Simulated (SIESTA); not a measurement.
CsAu under changes of volume

One of the cells (38.600 Å³/atom); the others are scaled copies at fixed shape and fractional positions:

```
CELL_PARAMETERS angstrom
4.25800 0.00000 0.00000
0.00000 4.25800 0.00000
0.00000 0.00000 4.25800
ATOMIC_POSITIONS crystal
Au 0.00000 0.00000 0.00000
Cs 0.50000 0.50000 0.50000
```

```yaml
Program: SIESTA 5.4.2
Functional: LDA
Potentials_or_basis: PseudoDojo 0.4 standard (LDA files)
Basis: DZP (energy shift 0.003 Ry; two zetas on semicore shells; d shell added on Cs)
Grid_cutoff: 800 Ry
Energy_shift: 0.003 Ry
k_mesh: 6 × 6 × 6
Occupations: fermi-dirac, width 0.05 eV
Spin: no spin polarisation
```

| volume (Å³/atom) | energy over the lowest point (meV/atom) | pressure (GPa) | gap on the mesh (eV) |
| --- | --- | --- | --- |
| 36.284 | 0.00 | -3.3 | 0.63 |
| 37.056 | 16.25 | -3.5 | 0.65 |
| 37.828 | 33.28 | -3.6 | 0.68 |
| 38.600 | 50.85 | -3.7 | 0.70 |
| 39.372 | ? | ? | ? |
| 40.144 | 86.87 | -3.8 | 0.74 |
| 40.916 | 105.06 | -3.8 | 0.76 |

Q: What does the run at 39.372 Å³/atom give?

A: Energy over the lowest point 68.77 meV/atom; pressure -3.7 GPa; gap on the mesh 0.72 eV.

Worked out: A Birch-Murnaghan fit of order 3 (a polynomial in V^(-2/3)) to the other rows has no minimum within the range. It gives 68.76 meV/atom at 39.372 Å³/atom, against the run's 68.77, and -dE/dV = -3.7 GPa, against -3.7. A straight line through the other rows of the gap, of slope 1.09 eV per unit of ln V, gives 0.72 eV, against the run's 0.72.

Energies are extrapolated to zero smearing.

Caveats: short orbitals over semicore shells can move pressures by several GPa; spin-orbit coupling is left out, which moves the levels of the heavy elements; the basis of atomic orbitals isn't converged, which shifts pressures, moduli and gaps.

A mesh can miss the band edges.

Time and hardware: 7 timed runs behind this (LDA single point; inputs of 2 atoms) needed 1.8 to 2.1 min of wall time each (median 1.8 min), on one thread of Intel Xeon at 2.5 GHz (Skylake/Cascade Lake). Launch command of the longest: `siesta < CsAu.fdf > CsAu.out 2>&1`. The hosts were shared with other jobs, which can slow a run.
